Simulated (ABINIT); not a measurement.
The system is SmS.

```
CELL_PARAMETERS angstrom
0.00000 2.94000 2.94000
2.94000 0.00000 2.94000
2.94000 2.94000 0.00000
ATOMIC_POSITIONS crystal
Sm 0.50000 0.50000 0.50000
S 0.00000 0.00000 0.00000
```

- Program: ABINIT 10.8.3 (patched build)
- Task: relaxation of cell and atoms
- Functional: LDA
- Potentials or basis: JTH PAW LDA v2.0
- Cutoff: 544 eV
- k mesh: 6 × 6 × 6
- Occupations: fermi-dirac, width 0.05 eV
- Spin: collinear spin, ferromagnetic start
- Starting moments: [5.0, 0.0] μB

At the start: pressure -7.5 GPa; volume 25.41 Å³/atom.

Task: Where does the relaxation end?

Result: Over 6 steps the energy falls by 86.4 meV/atom and the volume is 22.16 Å³/atom (-12.8 %); space group Fm-3m (No. 225, to 0.05 Å); moment 5.77 μB per cell.

Step by step:
```tsv
step	energy change (eV)	largest force (eV/Å)	pressure (GPa)	volume (Å³)
1	0.0000	0.0000	-7.55	50.82
2	-0.0514	0.0000	-6.58	49.66
3	-0.1672	0.0000	1.80	43.31
4	-0.1726	0.0000	-0.30	44.49
5	-0.1727	0.0000	-0.01	44.32
6	-0.1727	0.0000	0.00	44.31
```

Final structure:
```cif
data_structure
_symmetry_space_group_name_H-M 'P 1'
_symmetry_Int_Tables_number 1
_cell_length_a 3.9720
_cell_length_b 3.9720
_cell_length_c 3.9720
_cell_angle_alpha 60.000
_cell_angle_beta 60.000
_cell_angle_gamma 60.000
_cell_volume 44.31
loop_
_atom_site_label
_atom_site_type_symbol
_atom_site_fract_x
_atom_site_fract_y
_atom_site_fract_z
_atom_site_occupancy
Sm1 Sm 0.50000 0.50000 0.50000 1
S1 S 0.00000 0.00000 0.00000 1
```

Caveat: the magnetic or orbital state may not be the lowest; the volume moved by -13 % from the deposited cell, more than functionals usually miss; without U or exact exchange the f levels are misplaced, which can close gaps and shift moments and volumes.

Cost: the LDA cell relaxation behind this (2 atoms in its input) took 6.1 min on one thread of Arm Neoverse V2. Launch command: `abinit run.abi > log 2>&1`. The host was shared, so the time is rough.
